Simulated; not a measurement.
Method: DFT PBE, scalar-relativistic, plane waves, PAW. Settings: cutoff 420 eV, Γ-centred meshes no coarser than 0.19 Å⁻¹ for metals and 0.3 Å⁻¹ for insulators (2π included), Gaussian smearing.

These are static lattice energies at zero pressure. Only the structures computed here compete, so a lower one can exist. The k mesh leaves about 4 meV/atom of noise in metals. Spin–orbit coupling is left out. No run is spin-polarised.

23 distinct structures were compared, and 2 of them are shown here.

**Question.** Order these relaxed structures of Os by energy, lowest first, with the energy over the lowest of them.
A.

Space group P6_3/mmc (No. 194). a = 2.754 Å, b = 2.754 Å, c = 4.346 Å, α = 90.00°, β = 90.00°, γ = 120.00°
| atom | site | symmetry | x | y | z |
| --- | --- | --- | --- | --- | --- |
| Os | 2d | -6m2 | 0.6667 | 0.3333 | 0.2500 |

B.

Space group R-3m:H (No. 166). a = 2.748 Å, b = 2.748 Å, c = 19.689 Å, α = 90.00°, β = 90.00°, γ = 120.00°
| atom | site | symmetry | x | y | z |
| --- | --- | --- | --- | --- | --- |
| Os | 3a | -3m | 0.0000 | 0.0000 | 0.0000 |
| Os | 6c | 3m | 0.3333 | 0.6667 | 0.8874 |

**Answer.** A (0 meV/atom), B (44 meV/atom).

Timing: 38 of the runs behind this (PBE cell relaxation) took 4.8 s to 7.1 min of wall time each (median 49 s), on 1 to 4 threads of various AMD EPYC, Arm Neoverse and Intel Xeon processors (where recorded). Some hosts were shared, and the program was a development build.
